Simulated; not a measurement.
## InRh: the effect of functional

Crystal: InRh.

```
CELL_PARAMETERS angstrom
3.17455 0.00000 0.00000
0.00000 3.17455 0.00000
0.00000 0.00000 3.17455
ATOMIC_POSITIONS crystal
In 0.50000 0.50000 0.50000
Rh 0.00000 0.00000 0.00000
```

The cell isn't the ideal one: volume scaled by 0.98.

Alike in all runs:

| Item | Value |
| --- | --- |
| Program | unnamed code |
| Task | single point |
| Potentials or basis | built-in PAW |
| k mesh | 8 × 8 × 8 |
| Occupations | fermi-dirac, width 0.05 eV |
| Spin | no spin polarisation |

```tsv
functional	cutoff	pressure (GPa)
LDA	420 eV (not typed: the program's choice for these potentials)	-2.5
PBEsol	420 eV (not typed: the program's choice for these potentials)	?
r2SCAN	500 eV (not typed: the program's choice for these potentials)	5.1
```

Task: What does the run with functional PBEsol give?

Result: Pressure 2.4 GPa.

Caveats: the PAW data sets come from PBE, with cores solved anew for the run's functional, which leaves a small shift of forces and pressure.

Runs at the PBE level aren't shown here.

Wall times with 2 atoms in the input: LDA single point, 3.7 s; PBEsol single point, 4 s; r2SCAN single point, 7 s. They ran on 2 threads of Intel Xeon at 2.5 GHz (Skylake/Cascade Lake). This isn't a like-for-like benchmark. The hosts were shared, and the program was a development build.
